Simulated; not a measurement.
**MnCl2 (Scacchite): the effect of screening**

The system is MnCl2 (Scacchite).

```
Mn Cl
1.0
     1.84300    1.06406    5.82333
    -1.84300    1.06406    5.82333
     0.00000   -2.12811    5.82333
Mn Cl
1 2
Cartesian
  0.0000 0.0000 0.0000
  0.0000 0.0000 13.1025
  0.0000 0.0000 4.3675
```

Alike in all runs:

```yaml
Program: an electronic-structure code
Task: single point
Functional: HSE06 form with a typed share of exact exchange
Potentials_or_basis: built-in PAW
Cutoff: "420 eV (not typed: the program's choice for these potentials)"
k_mesh: 5 × 5 × 5
Occupations: fermi-dirac, width 0.05 eV
Spin: collinear spin, ferromagnetic start
Starting_moments: "[4.0, 0.0, 0.0] μB"
Screening_1/Å: 0.3
Share_of_exact_exchange: 0.25
```

One run gave: gap on the mesh 4.65 eV. Which screening did it use?
A. 0.1
B. 0.3
C. 0.15
D. 0.2

D.

| screening | gap on the mesh (eV) |
| --- | --- |
| 0.1 | 5.00 |
| 0.15 | 4.82 |
| 0.2 | 4.65 |
| 0.3 | 4.34 |

Caveats: the magnetic or orbital state may not be the lowest; odd divisions of the mesh miss points on the zone boundary, where band edges often lie, so the gap on the mesh can be too wide; a cell with one magnetic atom can't hold antiferromagnetic order, which such compounds often take.

A k mesh can miss the band edges.

Run times: 4 timed runs behind this (inputs of 3 atoms) took 1.8 to 1.9 min of wall time each, on 2 threads of Intel Xeon 6975P-C (Granite Rapids). Launch command: `dft run input.yaml --threads 2 --pin off --max-ram 5632MiB --backend cpu --events-out ev --progress --plain --runs-dir out`. The hosts were shared with other jobs. The program was a development build.
